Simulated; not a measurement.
# BeS (F-43m): settings compared

The runs below take BeS through band structure, with r2SCANh, r2SCAN+rVV10.

Everything below comes from runs of the program. Logs are shortened: lines on timing, memory, paths and dates and some standing lists are left out, and cuts for length are marked.

## Step 1: The crystal as given

It takes space group F-43m (No. 216, cubic). Conventional cell: a = 4.850 Å, b = 4.850 Å, c = 4.850 Å, α = 90.00°, β = 90.00°, γ = 90.00°. Around S (site symmetry -43m) lie 4 Be at 2.10 Å. Around Be (site symmetry -43m) lie 4 S at 2.10 Å.

## Step 2: Band structure, r2SCANh

input.yaml reads:

```yaml
crystal:
  lattice:
    - [0.0, 2.425, 2.425]
    - [2.425, 0.0, 2.425]
    - [2.425, 2.425, 0.0]
  atoms:
    - { symbol: S, position: [0.75, 0.75, 0.75] }
    - { symbol: Be, position: [0.0, 0.0, 0.0] }
hamiltonian:
  xc: r2scanh
  pseudopotentials: { kind: paw }
kpoints:
  mp_grid: { grid: [6, 6, 6] }
  band_path:
    path:
      - [[0.0, 0.0, 0.0], [0.5, 0.0, 0.5], [0.5, 0.25, 0.75], [0.375, 0.375, 0.75], [0.0, 0.0, 0.0], [0.5, 0.5, 0.5], [0.625, 0.25, 0.625], [0.5, 0.25, 0.75], [0.5, 0.5, 0.5], [0.375, 0.375, 0.75]]
      - [[0.625, 0.25, 0.625], [0.5, 0.0, 0.5]]
    npoints: 4
scf:
  occupations: { method: gaussian, width: 0.02 }
  n_extra_bands: 6
output:
  forces: true
  stress: true
  eigenvalues: true
  fatbands: false
```

Potentials or basis: built-in PAW.

On the command line:

```bash
> dft run input.yaml --threads 1 --pin off --max-ram 2560MiB --backend cpu --events-out ev --progress --plain --runs-dir out
```

The program printed:

```text
Warning: output.stress: scf.convergence.dr2_threshold = 1e-7 eV (the SCF's general default) is looser than the 2e-10 eV advised for a printed stress (1e-10 eV for each atom of the cell: 2). What an SCF threshold leaves in a stress goes as its square root, and in the free energy as the threshold itself, and one threshold admits the most on a small cell: of the crystals measured, under no hybrid functional and no lock of the moments, on runs that ended without the residual-converged pass, on stresses that held no estimate of that error, the worst erred by over 100 MPa in a component at 1e-7 eV an atom and by under 5 at 1e-10. Set scf.convergence.dr2_threshold to 2e-10 eV or tighter. The threshold is an SCF's pass mark: one that does not reach it within its budget of iterations ends unconverged, or closes short of it on a stop that the run arms, and scf.convergence.dr2_threshold's page says what that costs each kind of run
Warning: output.stress: scf.exx.energy_threshold = 1e-6 eV is looser than the 2e-8 eV advised for a stress under a hybrid functional (1e-8 eV for each atom of the cell: 2). Every SCF of the exchange loop can meet its threshold on dr2 while the loop round them stops early: no threshold on dr2 bounds what that leaves in the stress. Set scf.exx.energy_threshold to 2e-8 eV or tighter. The threshold is the loop's pass mark: a loop that does not reach it within its budget of cycles ends unconverged, and scf.exx.energy_threshold's page has the law
Warning: RAYON_NUM_THREADS=1 ignored (pool sized by the plan → 1); use --threads N
scf.n_extra_bands = 6 over 4 filled bands (N_el = 8.0): the run solves 10 bands
Engine: dft, aarch64-unknown-linux-gnu
Pseudopotentials: kind: paw
Pseudopotential: S, paw, valence charge 6, recommended cutoff 500 eV (meta_gga), S.paw
Pseudopotential: Be, paw, valence charge 2, recommended cutoff 500 eV (meta_gga), Be.paw
Functional definition: r2SCANh
  parameter a = 0.1
  parameter k0 = 0.174
  parameter k1 = 0.065
  parameter a1 = 4.9479
  exchange = (1 - a)*r2scan_x(k0 = k0, k1 = k1, a1 = a1) + a*exact_x
  correlation = r2scan_c
Crystal: 2 atoms, lattice volume = 28.521 Å³
Basis set: ecut = 500 eV, 725 PW (Γ), exchange–correlation on 108×108×108 points (64 copies of the dense FFT grid, shifted against one another)
Bands: 10, of which v1, the nominal top of the filled ones, is band 4 counted from 1 (3 counted from 0)
Symmetry: 24 space group operations
Space group: F-43m (ITA 216), of the structure as read, at distance tolerance 3.1e-5 Å
k-points: 16 of 216 (time reversal used)
Non-local potential: S, projectors of the file, l = 0: 2, l = 1: 2, l = 2: 2
Non-local potential: Be, projectors of the file, l = 0: 2, l = 1: 2, l = 2: 1
PAW form: soft (Blöchl's): semilocal exchange-correlation on the pseudo side does not see the compensation charge
PAW frozen core: S, regenerated for the run's functional, and the local potential with it (the file was generated under x = pbe(κ = 0.804, μ = 0.2195149727645171), c = pbe(β = 0.06672455060314922))
PAW frozen core: Be, regenerated for the run's functional, and the local potential with it (the file was generated under x = pbe(κ = 0.804, μ = 0.2195149727645171), c = pbe(β = 0.06672455060314922))
PAW one-centre angular grid: S, 302 points (default); XC on 160 Gauss nodes
PAW one-centre angular grid: Be, 302 points (default); XC on 255 of its mesh's 2635 points in the sphere
Initial density: superposition of atomic densities (neutral atoms: chi_scale 0, normalization atom), corrected by the library's trained network
Initial wavefunctions: pseudopotential atomic-orbital guess
Functional: x = r2scan, c = r2scan; τ floored in thin density (d = 2e-4 eV/Å³), warm-up for x = 0.9 r2scan + 0.1 exact, c = r2scan; τ floored in thin density (d = 2e-4 eV/Å³)
SCF iter   1: F=—  HF=-1001.516786 eV  |F-HF|=—  |Δ(HF+E_count)|=         —  Δρ=4.73e-3  dr2=4.84e-3  dr2_τ=3.00e-2  ethr=1.77e-3  ⟨swp⟩=8.4  Hψ=869  notcnv=0
preconditioner: auto → none  [insulator: Δε(μ)=3.466 eV  Ē_g=15.636 eV  σ=0.020 eV  W_gap=1.00  n_scr=0 (ndim 8)  ℏωp=19.7 eV  f_vac=0.000  D(μ)=0.00/eV (n_scr^D=0)]
SCF iter   2: F=—  HF=-1001.590986 eV  |F-HF|=—  |Δ(HF+E_count)|=   7.42e-2  Δρ=3.17e-3  dr2=2.41e-3  dr2_τ=2.91e-5  ethr=6.04e-5  ⟨swp⟩=4.5  Hψ=546  notcnv=0  defer=3
SCF iter   3: F=—  HF=-1001.591869 eV  |F-HF|=—  |Δ(HF+E_count)|=   8.83e-4  Δρ=2.25e-3  dr2=2.15e-3  dr2_τ=8.72e-5  ethr=3.01e-5  ⟨swp⟩=3.6  Hψ=480  notcnv=0  defer=2
iter 4 solved again at ethr=2.13e-6 eV; its pass at ethr=2.69e-5 eV (dr2=1.71e-4 eV) is discarded
SCF iter   4: F=-1001.591462 eV  HF=-1001.591516 eV  |F-HF|=5.43e-5  |Δ(HF+E_count)|=   3.53e-4  Δρ=6.21e-4  dr2=1.64e-4  dr2_τ=3.04e-6  ethr=2.13e-6  ⟨swp⟩=2.0  Hψ=550  notcnv=0
SCF 1 stopped early in 4 iterations: F = -1001.591462 eV  dr2 = 1.64e-4
Initial density: handed on by an earlier stage of this run
Initial wavefunctions: those handed on with the density
Functional: x = 0.9 r2scan + 0.1 exact, c = r2scan; τ floored in thin density (d = 2e-4 eV/Å³)
Frozen-core exchange: fock
SCF iter   1: F=—  HF=-1001.531041 eV  |F-HF|=—  |Δ(HF+E_count)|=         —  Δρ=6.61e-4  dr2=1.42e-4  dr2_τ=2.04e-5  ethr=2.05e-5  ⟨swp⟩=5.1  Hψ=603  notcnv=0
preconditioner: auto → none  [insulator: Δε(μ)=4.139 eV  Ē_g=16.520 eV  σ=0.020 eV  W_gap=1.00  n_scr=0 (ndim 8)  ℏωp=19.7 eV  f_vac=0.000  D(μ)=0.00/eV (n_scr^D=0)]
SCF iter   2: F=—  HF=-1001.531022 eV  |F-HF|=—  |Δ(HF+E_count)|=   1.93e-5  Δρ=3.45e-4  dr2=5.81e-5  dr2_τ=6.25e-7  ethr=1.62e-6  ⟨swp⟩=2.0  Hψ=224  notcnv=0
SCF iter   3: F=—  HF=-1001.531023 eV  |F-HF|=—  |Δ(HF+E_count)|=   1.22e-6  Δρ=1.81e-4  dr2=1.61e-5  dr2_τ=3.54e-7  ethr=5.65e-7  ⟨swp⟩=3.0  Hψ=299  notcnv=0
SCF iter   4: F=—  HF=-1001.531100 eV  |F-HF|=—  |Δ(HF+E_count)|=   7.73e-5  Δρ=1.06e-4  dr2=4.29e-6  dr2_τ=7.27e-8  ethr=1.61e-7  ⟨swp⟩=2.9  Hψ=252  notcnv=0
SCF iter   5: F=—  HF=-1001.531100 eV  |F-HF|=—  |Δ(HF+E_count)|=   6.46e-7  Δρ=4.10e-5  dr2=6.71e-7  dr2_τ=3.95e-9  ethr=5.32e-8  ⟨swp⟩=2.0  Hψ=224  notcnv=0
SCF iter   6: F=-1001.531099 eV  HF=-1001.531099 eV  |F-HF|=9.11e-9  |Δ(HF+E_count)|=   2.55e-8  Δρ=1.12e-5  dr2=7.86e-8  dr2_τ=2.63e-10  ethr=7.99e-9  ⟨swp⟩=2.6  Hψ=324  notcnv=0  defer=2
SCF 2 converged in 6 iterations: F = -1001.531099 eV  dr2 = 7.86e-8
hybrid outer 1: dexx = +5.469e-5 eV, tail = 1.59e-7 eV
Frozen-core exchange: fock
SCF iter   1: F=—  HF=-1001.531101 eV  |F-HF|=—  |Δ(HF+E_count)|=         —  Δρ=1.02e-5  dr2=2.55e-8  dr2_τ=9.08e-10  ethr=9.93e-9  ⟨swp⟩=5.4  Hψ=509  notcnv=0
preconditioner: auto → none  [insulator: Δε(μ)=4.148 eV  Ē_g=16.524 eV  σ=0.020 eV  W_gap=1.00  n_scr=0 (ndim 8)  ℏωp=19.7 eV  f_vac=0.000  D(μ)=0.00/eV (n_scr^D=0)]
SCF iter   2: F=-1001.531101 eV  HF=-1001.531101 eV  |F-HF|=4.79e-10  |Δ(HF+E_count)|=   8.34e-9  Δρ=5.06e-6  dr2=9.50e-9  dr2_τ=1.44e-10  ethr=3.12e-10  ⟨swp⟩=2.0  Hψ=224  notcnv=0
SCF 3 converged in 2 iterations: F = -1001.531101 eV  dr2 = 9.50e-9
  Residual-converged pass: ⟨swp⟩=3.0  Hψ=280  notcnv=0  max |occ|·‖R‖ = 2.2e-6 eV (tolerance 2.4e-6 eV)  dr2=9.13e-9  dr2_τ=1.28e-10  dr2_onsite=2.01e-10  max |Δocc| = 0.0e0
hybrid outer 2: dexx = +1.830e-9 eV, tail = 1.97e-8 eV, Δε = 7.71e-5 eV (about 3.38e-5 eV left of the loop's levels)
NSCF: frozen V_eff on 42 k-points
hybrid SCF converged: 2 outer / 8 inner (+4 warm-up), last move |dexx| = 1.83e-9 eV, tail = 1.97e-8 eV
Stability not checked: this state was not tested for a lower state beside it, because the functional holds exact exchange (a hybrid, or Hartree-Fock), whose exchange loop this test does not read (fock_operator; see scf.lower_state_search)
Free energy (F): -1001.531101 eV
Frozen-core exchange: fock
Harris-Foulkes:  -1001.531101 eV  (|F-HF|=4.79e-10)
Internal energy: -1001.531101 eV  (E = F + TS)
E sigma→0 (E₀):  -1001.531101 eV
Fermi energy:    6.843648 eV
--- Per-component energies (eV) ---
  E_band       = -6.125036
  E_kinetic    = 128.179784
  E_local      = -115.235725  (includes V_loc(G=0)·N_el)
  E_nonlocal   = 32.314728
  E_hartree    = 35.875822
  E_xc         = -101.312470
  E_vxc        = -106.419455  (∫ρ·V_xc dr)
  E_exx        = -7.034419  (= α·E_x^exact, valence–valence)
  E_paw        = -673.353746  (= ΣΔE_a)
  E_vpaw       = -7.121412  (= ΣTr[D̂ρ^β])
  E_aug_tail   = 0.000001  (compensation charges beyond the density's cutoff)
  E_vtau       = 4.475002  (kinetic-family band-sum trace: ∫τ·v_τ [+ j·A + Jᵃ·Aᵃ] dr)
  E_ewald      = -300.820390
  E_core_change = -0.144685  (= ΣΔE_core)
  E_smearing   = -0.000000  (= −TS)
  E_closure    = -0.000001  (closes the sum)
  Σ components = -1001.531101   (vs F -1001.531101, Δ=-1.14e-13)
--- Forces (eV/Å), atoms counted from 1 ---
  atom   1  S     -0.00000000     0.00000000     0.00000000
  atom   2  Be    -0.00000000     0.00000000    -0.00000000
  max |Σ_I F_I| component: 3.15e-16 eV/Å
--- Stress (GPa, compression-positive) ---
        0.832701      -0.000000       0.000000
        0.000000       0.832701       0.000000
       -0.000000       0.000000       0.832701
  P = ⅓ Tr σ = 0.8327 GPa (8.327 kbar)
--- Band table (eV; the first three rows and the last of 16) ---
  k-point 0: bands = ["-10.0214", "4.7697", "4.7697", "4.7697", "11.6842", "11.6842", "11.6842", "12.0725", "18.8212", "18.8212"]
  k-point 1: bands = ["-9.6858", "2.7825", "4.4293", "4.4293", "11.6416", "12.2848", "12.2848", "14.0885", "17.9242", "17.9242"]
  k-point 2: bands = ["-8.8488", "-0.0979", "3.8933", "3.8933", "11.5439", "12.7005", "12.7005", "16.7451", "18.7583", "18.7583"]
  k-point 15: bands = ["-7.6476", "-0.1788", "1.1235", "1.4035", "11.0381", "12.6356", "16.3783", "16.7627", "20.7692", "21.2567"]
```

Wall time 2.8 min (1 thread of Arm Neoverse V2, shared host); peak memory 0.86 GiB.

Results:

- Free energy: -1001.5311 eV
- Pressure: 0.8 GPa
- Band gap on the k mesh: 4.15 eV, indirect (least direct gap 6.91 eV)
- Band gap along the path: 4.15 eV, indirect (least direct gap 6.91 eV)

Levels at the corners of the path, in eV from the valence-band top:
```
point  band 1  band 2  band 3  band 4  band 5  band 6  band 7  band 8  band 9
    Γ  -14.79    0.00    0.00    0.00    6.91    6.91    6.91    7.30   14.05
    X  -12.46   -5.40   -2.81   -2.81    4.15    6.00   14.64   14.64   17.56
    W  -12.40   -4.59   -4.12   -3.53    7.61    9.38    9.96   10.26   15.93
    K  -12.47   -4.90   -4.35   -2.33    5.45    8.76   12.16   12.98   13.71
    Γ  -14.79    0.00    0.00    0.00    6.91    6.91    6.91    7.30   14.05
    L  -13.05   -6.20   -1.10   -1.10    6.72    7.80    7.80   12.76   16.36
    U  -12.47   -4.90   -4.35   -2.33    5.45    8.76   12.16   12.98   13.71
    W  -12.40   -4.59   -4.12   -3.53    7.61    9.38    9.96   10.26   15.93
    L  -13.05   -6.20   -1.10   -1.10    6.72    7.80    7.80   12.76   16.36
    K  -12.47   -4.90   -4.35   -2.33    5.45    8.76   12.16   12.98   13.71
    U  -12.47   -4.90   -4.35   -2.33    5.45    8.76   12.16   12.98   13.71
    X  -12.46   -5.40   -2.81   -2.81    4.15    6.00   14.64   14.64   17.56
```

Caveat: the PAW data sets come from PBE, with cores solved anew for the run's functional, which leaves a small shift of forces and pressure; the thresholds are loose for stress.

## Step 3: Band structure, r2SCAN+rVV10 (atoms moved at random, drawn with an rms of 0.02 Å)

input.yaml reads:

```yaml
crystal:
  lattice:
    - [0.0, 2.425, 2.425]
    - [2.425, 0.0, 2.425]
    - [2.425, 2.425, 0.0]
  atoms:
    - { symbol: S, position: [0.746123, 0.751745, 0.75046] }
    - { symbol: Be, position: [0.000466, -0.009051, 0.005518] }
hamiltonian:
  xc: r2scan
  pseudopotentials: { kind: paw, source: jth }
  dispersion: rvv10
kpoints:
  mp_grid: { grid: [7, 7, 7] }
  band_path:
    path:
      - [[0.0, 0.0, 0.0], [0.5, 0.0, 0.5], [0.5, 0.25, 0.75], [0.375, 0.375, 0.75], [0.0, 0.0, 0.0], [0.5, 0.5, 0.5], [0.625, 0.25, 0.625], [0.5, 0.25, 0.75], [0.5, 0.5, 0.5], [0.375, 0.375, 0.75]]
      - [[0.625, 0.25, 0.625], [0.5, 0.0, 0.5]]
    npoints: 14
scf:
  occupations: { method: fermi_dirac, width: 0.025 }
  n_extra_bands: 6
output:
  forces: true
  stress: true
  eigenvalues: true
  fatbands: false
```

Potentials or basis: JTH PAW.

On the command line:

```bash
> dft run input.yaml --threads 1 --pin off --max-ram 2560MiB --backend cpu --events-out ev --progress --plain --runs-dir out
```

Run time: 1.7 min. Hardware: 1 thread of Arm Neoverse V2, shared host; peak memory 1 GiB.

It converged, with:

```
Free energy             : -1309.9798 eV
Pressure                : 0.7 GPa
Largest force           : 0.248 eV/Å
Band gap on the k mesh  : 3.55 eV, indirect (least direct gap 6.06 eV)
Band gap along the path : 3.39 eV, indirect (least direct gap 6.06 eV)
```

Forces in eV/Å, atoms in the order of the input:
```
S   -0.107  0.187 -0.123
Be   0.107 -0.187  0.123
```

Stress tensor (GPa, compression positive):
```
 0.66  0.35 -0.53
 0.35  0.65  0.30
-0.53  0.30  0.66
```

Levels at the corners of the path, in eV from the valence-band top:
| point | band 3 | band 4 | band 5 | band 6 | band 7 | band 8 |
| --- | --- | --- | --- | --- | --- | --- |
| Γ | -0.20 | -0.16 | 0.00 | 6.06 | 6.11 | 6.13 |
| X | -5.33 | -2.89 | -2.80 | 3.39 | 5.20 | 13.66 |
| W | -4.54 | -4.12 | -3.54 | 6.78 | 8.52 | 9.09 |
| K | -4.85 | -4.37 | -2.34 | 4.69 | 7.88 | 11.20 |
| Γ | -0.20 | -0.16 | 0.00 | 6.06 | 6.11 | 6.13 |
| L | -6.11 | -1.27 | -1.08 | 5.91 | 6.85 | 7.11 |
| U | -4.84 | -4.30 | -2.43 | 4.63 | 7.95 | 11.30 |
| W | -4.54 | -4.12 | -3.54 | 6.78 | 8.52 | 9.09 |
| L | -6.11 | -1.27 | -1.08 | 5.91 | 6.85 | 7.11 |
| K | -4.85 | -4.37 | -2.34 | 4.69 | 7.88 | 11.20 |
| U | -4.84 | -4.30 | -2.43 | 4.63 | 7.95 | 11.30 |
| X | -5.33 | -2.89 | -2.80 | 3.39 | 5.20 | 13.66 |

Caveat: the k mesh misses the band edges, so the gap on the mesh is wider than the one along the path.
